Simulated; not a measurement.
What does this script print? It uses an electronic-structure code, Python API.

`defect_sn.py`
```python
import logging
import sys

import dft as az
from ase import Atoms
import numpy as np

logging.basicConfig(stream=sys.stdout, format="[%(levelname)s] %(message)s")
log = logging.getLogger("calc")
log.setLevel(logging.INFO)

MESH = (1, 1, 1)
OCCUPATIONS = "cold"
SIGMA = 0.1
MAX_SCF = 65

atoms = Atoms(
    ["Sn"],
    scaled_positions=[
        (0.0, 0.0, 0.0),
    ],
    cell=[
        (-1.726539, 1.775547, 2.338342),
        (1.726539, -1.775547, 2.338342),
        (1.726539, 1.775547, -2.338342),
    ],
    pbc=True,
)
system = az.Crystal.from_ase(atoms)
host = system.supercell(3, 2, 2)
defective = host.vacancy("Sn", at=(0.0, 0.0, 0.0))

def prepare(structure):
    return (
        structure.calculation()
        .functional(az.Functional.PBESOL)
        .basis(38 * az.Ry)
        .kpoints(*MESH)
        .occupations(OCCUPATIONS, width=SIGMA)
        .scf(max_iterations=MAX_SCF)
        .band_table()
    )


perfect = prepare(host).run(threads=1).report
setup = (
    prepare(defective)
    .relax(force_tolerance=0.05, max_steps=30)
)
res = setup.run(threads=1)
report = res.report

n_host, n_defect = len(perfect["lattice"]["sites"]), len(report["lattice"]["sites"])
log.info(f"perfect cell: {n_host} atoms, F = {perfect['free_energy_ev']:.4f} eV")
log.info(f"defect cell:  {n_defect} atoms, F = {report['free_energy_ev']:.4f} eV")
log.info(f"vacancy formation energy {report['free_energy_ev'] - perfect['free_energy_ev'] * n_defect / n_host:.3f} eV")

pull = np.linalg.norm(report["forces_ev_ang"], axis=1)
for atom in np.argsort(-pull)[:5]:
    log.info(f"force on {res.lattice.sites[atom].symbol}{atom}: {pull[atom]:.3f} eV/A")

for label, run in (("perfect", perfect), ("defect", report)):
    levels, filled = np.array(run["eigenvalues_ev"][0]), np.array(run["occupations"][0])
    top = int(np.argmin(np.abs(levels - run["fermi_energy_ev"])))
    window = slice(max(top - 3, 0), top + 4)
    print(label, "levels near E_F at the first k-point:", ", ".join(f"{e - run['fermi_energy_ev']:.2f} ({f:.2f})" for e, f in zip(levels[window], filled[window])))
```

Output of `python defect_sn.py`:
```text
[INFO] perfect cell: 12 atoms, F = -71407.7222 eV
[INFO] defect cell:  11 atoms, F = -65457.4979 eV
[INFO] vacancy formation energy -0.419 eV
[INFO] force on Sn6: 0.038 eV/A
[INFO] force on Sn10: 0.038 eV/A
[INFO] force on Sn3: 0.033 eV/A
[INFO] force on Sn7: 0.033 eV/A
[INFO] force on Sn5: 0.032 eV/A
perfect levels near E_F at the first k-point: -1.95 (2.00), -1.65 (2.00), -1.65 (2.00), 0.02 (0.54), 0.02 (0.54), 0.03 (0.46), 0.03 (0.46)
defect levels near E_F at the first k-point: -0.72 (2.00), -0.61 (2.00), -0.24 (2.00), 0.17 (0.00), 1.12 (0.00), 1.74 (0.00), 2.56 (0.00)
```

What to keep in mind:
- The input holds a mistake (a single k-point is too coarse for this small cell), so what it prints is no property of Sn.
- Cold and Methfessel-Paxton smearing aren't meant for a gap as narrow as their width.
- The computed bands are complete only to about 5.4 eV above the Fermi level.
- The relaxation stopped at 0.035 eV/Å, so the energy gained is a lower bound and displacements are uncertain.
- Each cell's levels count from its own Fermi level and aren't aligned; one k-point can hide that the defect cell is metallic.
- This isn't the structure that Sn takes at ambient conditions.
- Gaps and levels are Kohn-Sham values on a finite set of k-points, without spin-orbit coupling.
- The supercell is small, so the defect meets its images and the energies aren't those of an isolated defect; a partly filled defect level may also lower its energy by spin or distortion. For a charged cell the difference holds no correction, alignment or term for the electrons' reservoir.
- The whole script took 83 s on 1 thread of Arm Neoverse V1 (shared host), peak memory 0.6 GiB.
